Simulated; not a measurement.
# TiH$_{2}$: do energies and stresses tell the same story?

Computed with an electronic-structure code, DFT PBE, scalar-relativistic, plane waves, PAW.

Settings: cutoff 420 eV, Γ-centred mesh 16×16×16 on the computed 3-atom cell, Gaussian smearing of 0.10 eV; no spin polarisation.

Relaxed cell: Fm-3m, a = 4.423 Å, b = 4.423 Å, c = 4.423 Å, α = 90.00°, β = 90.00°, γ = 90.00°, 3 atoms in the primitive cell. Whether it is the stable form of this composition wasn't checked.

Energies at zero smearing and pressures from the stress tensor, at volumes with shape and atoms relaxed:
| V (Å³/atom) | E − E(first) (meV/atom) | P (GPa) |
| --- | --- | --- |
| 6.344 | 0.00 | 23.12 |
| 6.560 | -26.20 | 15.97 |
| 6.777 | -43.45 | 9.83 |
| 6.993 | -53.00 | 4.54 |
| 7.209 | -55.92 | -0.01 |
| 7.426 | -53.14 | -3.93 |
| 7.642 | -45.44 | -7.31 |
| 7.930 | -28.66 | -11.11 |

**Question.** Check P = −dE/dV between neighbouring volumes, and get the bulk modulus from the pressures alone.

**Answer.** With 1 eV/Å³ = 160.2 GPa:
```json
{"middle V (Å³/atom)": "6.452", "−ΔE/ΔV (GPa)": "19.406", "mean P (GPa)": "19.546"}
{"middle V (Å³/atom)": "6.669", "−ΔE/ΔV (GPa)": "12.779", "mean P (GPa)": "12.898"}
{"middle V (Å³/atom)": "6.885", "−ΔE/ΔV (GPa)": "7.075", "mean P (GPa)": "7.185"}
{"middle V (Å³/atom)": "7.101", "−ΔE/ΔV (GPa)": "2.167", "mean P (GPa)": "2.268"}
{"middle V (Å³/atom)": "7.317", "−ΔE/ΔV (GPa)": "-2.063", "mean P (GPa)": "-1.967"}
{"middle V (Å³/atom)": "7.534", "−ΔE/ΔV (GPa)": "-5.706", "mean P (GPa)": "-5.620"}
{"middle V (Å³/atom)": "7.786", "−ΔE/ΔV (GPa)": "-9.321", "mean P (GPa)": "-9.211"}
```

The two differ by 0.14 GPa at most. The mean of two end pressures misses the average over a step by about ΔV² P″/12, up to 0.09 GPa here; with that taken off 0.05 GPa remains. The stress is the derivative of the free energy, not of the energy at zero smearing, and with free energies 0.01 GPa remains. Around V = 7.209 Å³/atom, the two neighbours give B = −V ΔP/ΔV = 7.209 × 8.47 / 0.433 = 141.2 GPa, against B0 = 140.9 GPa from the Birch–Murnaghan fit of the energies.

Wall-clock times with 3 atoms in the input, where recorded: PBE single point (8 runs), 2.1 to 21 s each; PBE cell relaxation, 11 s. They ran on one thread of Arm Neoverse V1. Launch command: `dft run input.yaml --threads 1 --pin off --max-ram 2560MiB --backend cpu --events-out ev --progress --plain --runs-dir out`. The times give a sense of scale, and aren't a controlled comparison. The hosts were shared, and the program was a development build.
